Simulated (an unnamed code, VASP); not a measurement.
## Two plane-wave programs on TiPt

The input INCAR:

```
SYSTEM = TiPt
PREC     = Accurate       ! precision mode
ENCUT    = 520            ! plane-wave cutoff, eV
EDIFF    = 1E-7           ! SCF threshold, eV
ISMEAR   = -1             ! smearing method
SIGMA    = 0.05           ! smearing width, eV
LREAL    = .FALSE.        ! projectors in reciprocal space
LASPH    = .TRUE.         ! aspherical terms in the spheres
NELM     = 80             ! most SCF steps
ALGO     = Normal         ! electronic algorithm
ISIF     = 2              ! what is computed and relaxed
LWAVE    = .FALSE.        ! write WAVECAR
LCHARG   = .FALSE.        ! write CHGCAR
GGA      = PE             ! functional
NBANDS   = 18             ! bands
```

KPOINTS

```
regular mesh
0
G
  8 8 8
  0 0 0
```

Contents of POSCAR:

```
TiPt
1.0
    3.1268388590      0.0000000000      0.0000000000
    0.0000000000      3.1268388590      0.0000000000
    0.0000000000      0.0000000000      3.1268388590
Pt Ti
1 1
Direct
    0.0000000000      0.0000000000      0.0000000000
    0.5000000000      0.5000000000      0.5000000000
```

input.yaml

```yaml
crystal:
  lattice:
    - [3.126838859, 0.0, 0.0]
    - [0.0, 3.126838859, 0.0]
    - [0.0, 0.0, 3.126838859]
  atoms:
    - { symbol: Pt, position: [0.0, 0.0, 0.0] }
    - { symbol: Ti, position: [0.5, 0.5, 0.5] }
hamiltonian:
  xc: pbe
  pseudopotentials: { kind: paw }
kpoints:
  mp_grid: { grid: [8, 8, 8] }
scf:
  occupations: { method: fermi_dirac, width: 0.05 }
output:
  forces: true
  stress: true
  eigenvalues: true
```

Change from the starting cell: volume scaled by 0.94.

Alike in both runs: task single point; functional PBE; k mesh 8 × 8 × 8; occupations fermi-dirac, width 0.05 eV; no spin polarisation.

|  | VASP | unnamed code |
| --- | --- | --- |
| version | VASP 6.6.1 | unnamed code |
| potentials or method | VASP PAW PBE potentials, release 64 (Pt, Ti_sv) | unnamed-code PAW |
| plane-wave cutoff (eV) | 520 | 420 |
| valence electrons in the cell | 22 | 30 |

|  | VASP | unnamed code | unnamed code less VASP |
| --- | --- | --- | --- |
| gap on the k mesh at the Fermi level (eV) | none | none | - |
| pressure (GPa) | 10.2 | 10.4 | +0.25 |

A gap of «none» marks a metal or a gap that the smearing closes. The two sets of potentials don't hold the same shells in valence.

Spin-orbit coupling is left out, which matters for the levels of Pt.

Time and hardware:

- unnamed code: 0.87 s of wall time on 2 threads of an Intel Xeon Platinum 8259CL (Skylake/Cascade Lake), started by `dft run input.yaml --threads 2 --pin off --max-ram 5120MiB --backend cpu --events-out ev --progress --plain --runs-dir out`.

Each run was timed once on a shared host, so it is rough. A time includes anything else that the run computed. The unnamed code was a development build. These times show the scale of the cost.
